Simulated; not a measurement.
# CuPd (Skaergaardite) under changes of volume

One of the cells (13.339 Å³/atom); the others are scaled copies at fixed shape and fractional positions:

```
Pd Cu
1.0
     2.98800    0.00000    0.00000
     0.00000    2.98800    0.00000
     0.00000    0.00000    2.98800
Pd Cu
1 1
Direct
  0.50000 0.50000 0.50000
  0.00000 0.00000 0.00000
```

* Program: an electronic-structure code
* Functional: r2SCAN
* Potentials or basis: built-in PAW
* Cutoff: 500 eV (not typed: the program's choice for these potentials)
* k mesh: 9 × 9 × 9
* Occupations: fermi-dirac, width 0.05 eV
* Spin: no spin polarisation

```csv
volume (Å³/atom),energy over the lowest point (meV/atom),pressure (GPa)
12.538,21.45,10.7
12.805,7.51,6.2
13.072,0.65,2.2
13.339,0.00,-1.3
13.605,?,?
13.872,14.35,-7.1
14.139,28.15,-9.5
```

**Question.** What does the run at 13.605 Å³/atom give?

**Answer.** Energy over the lowest point 4.76 meV/atom; pressure -4.4 GPa.

Worked out: A Birch-Murnaghan fit of order 3 (a polynomial in V^(-2/3)) to the other rows has its minimum at 13.23 Å³/atom with B0 = V·E''(V) = 171 GPa and B' = 5.4. It gives 4.77 meV/atom at 13.605 Å³/atom, against the run's 4.76, and -dE/dV = -4.4 GPa, against -4.4.

Energies are extrapolated to zero smearing.

Caveats: the PAW data sets come from PBE, with cores solved anew for the run's functional, which leaves a small shift of forces and pressure.

Time and hardware: 7 timed runs behind this (r2SCAN single point; inputs of 2 atoms) took 2 to 2.9 s of wall time each (median 2.4 s), on 2 threads of Arm Neoverse V2. Launch command: `dft run input.yaml --threads 2 --pin off --max-ram 5632MiB --backend cpu --events-out ev --progress --plain --runs-dir out`. The hosts were shared, so the times are rough. The program was a development build.
